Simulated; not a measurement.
## Infrared modes and screening in MgSiP2 (I-42d)

From the experimental literature:
- Raman mode: 524 cm⁻¹ (highest-frequency one-phonon mode, Si-P vibration; Raman scattering; Mode symmetry and LO/TO character not given; assigned only as highest-frequency Si-P vibration; “Uncovering a Vital Band Gap Mechanism of Pnictides”, 2022, pmc:9109059)

Perturbation theory with PBEsol in a PAW code on the PBEsol cell, ground state and force constants on a 6×6×6 mesh. No spin polarisation and no zero-point or thermal motion.

The symmetry is I-42d (No. 122, tetragonal); a = 5.731 Å, c = 10.088 Å in the conventional setting, 20.71 Å³ an atom. Mg has 4 P at 2.54 Å; Si has 4 P at 2.25 Å; P has 2 Si at 2.25 Å and 2 Mg at 2.54 Å.

Space group I-42d (No. 122). a = 5.731 Å, b = 5.731 Å, c = 10.088 Å, α = 90.00°, β = 90.00°, γ = 90.00°

| atom | site | symmetry | x | y | z |
| --- | --- | --- | --- | --- | --- |
| Mg | 4b | -4.. | 0.5000 | 0.5000 | 0.0000 |
| Si | 4a | -4.. | 0.0000 | 0.0000 | 0.0000 |
| P | 8d | .2. | 0.7500 | 0.2926 | 0.3750 |

Optical modes without the longitudinal term:
```csv
ω (cm⁻¹),degeneracy,"IR intensity, summed over the level ((D/Å)²/amu)"
115,2,0.02
153,1,0.10
163,1,0.00
191,2,0.11
263,1,0.00
311,2,11.19
318,1,0.00
322,1,13.73
330,2,7.60
350,1,0.00
373,1,0.00
440,1,0.00
456,2,4.02
470,1,14.30
480,2,40.60
```

All optical modes at Γ are real, from 115 to 480 cm⁻¹ without the longitudinal term; this says nothing of other wave vectors. With the long-range field the highest mode reaches 514 cm⁻¹. Of the real levels 9 are infrared active, the strongest at 480 cm⁻¹.

ε∞: 8.79 along x and y, 9.08 along z. With the ions relaxed, ε⁰ is 11.3 along x and y, 11.7 along z. Born charges, averaged over directions: Mg +2.00, Si +2.31, P -2.15 e.

For comparison, on the r2SCAN cell the mean ε∞ is 7.71 with r2SCAN (ground state on 6×6×6; least gap 1.62 eV), 8.59 with PBE (ground state on 6×6×6; least gap 1.35 eV).

Comparison with experiment:
- Raman mode at 524 cm⁻¹ (highest-frequency one-phonon mode, Si-P vibration): the nearest PBEsol mode at Γ lies at 514 cm⁻¹ (-1.9 %).
Reports marked as nanostructured, strained, doped, implanted or mixed samples, and transport gaps, were set aside. Modes are paired by degeneracy and infrared activity, where the label gives them, and frequency; they are harmonic.

Timing: 8 timed runs behind this took 13 s to 5.4 min of wall time each (median 27 s), on 2 threads of AMD EPYC 7R13 (Zen 3). Among them: PBE band structure (8 atoms), 13 s; r2SCAN single point (8 atoms), 14 s; PBEsol relaxation (8 atoms), 20 s; PBE relaxation (8 atoms), 20 s; r2SCAN relaxation (8 atoms), 33 s; PBEsol phonon run, 5.1 min. Launch command: `dft run input.yaml --threads 2 --pin off --max-ram 29491MiB --backend cpu --events-out ev --progress --plain --runs-dir out`. This isn't a like-for-like benchmark. The hosts were shared with other jobs. The program was a development build.
